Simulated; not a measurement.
Here is a calculation.

The input input.yaml:

```yaml
crystal:
  lattice:
    - [1.816178, -2.117624, 0.0]
    - [1.816178, 2.117624, 0.0]
    - [0.0, 0.0, 3.803934]
  atoms:
    - { symbol: Ti, position: [0.5, 0.5, 0.0] }
    - { symbol: Si, position: [0.0, 0.0, 0.5] }
kpoints:
  mp_grid: { grid: [10, 10, 7] }
  band_path:
    path:
      - [0.0, 0.0, 0.0]
      - [0.4338904303, 0.4338904303, 0.0]
      - [0.0, 0.5, 0.0]
      - [0.0, 0.5, 0.5]
      - [0.4338904303, 0.4338904303, 0.5]
      - [0.0, 0.0, 0.5]
      - [0.0, 0.0, 0.0]
      - [-0.5, 0.5, 0.0]
    npoints: 8
scf:
  occupations: { method: fermi_dirac, width: 0.05 }
hamiltonian:
  xc: r2scan
  pseudopotentials: { kind: all_electron, lapw: { basis_error: 0.001 } }
output:
  forces: true
  stress: true
  eigenvalues: true
```

Potentials or basis: all-electron LAPW, scalar-relativistic.

Command:

```bash
$ dft run input.yaml --threads 1 --pin off --max-ram 3072MiB --backend cpu --events-out ev --progress --plain --runs-dir out
```

Q: Predict the band gap along the path.

A: None (metal or under the smearing width).

Q: Estimate the pressure.

A: -1.9 GPa.

Stress tensor (GPa, compression positive):
```
-2.22  0.00  0.00
 0.00 -1.97  0.00
 0.00  0.00 -1.36
```

The r2SCAN band structure behind this (2 atoms in its input) took 17 s of wall time on one thread of Intel Xeon Platinum 8488C (Sapphire Rapids), with a peak memory of 0.49 GiB. The host was shared, and the program was a development build.
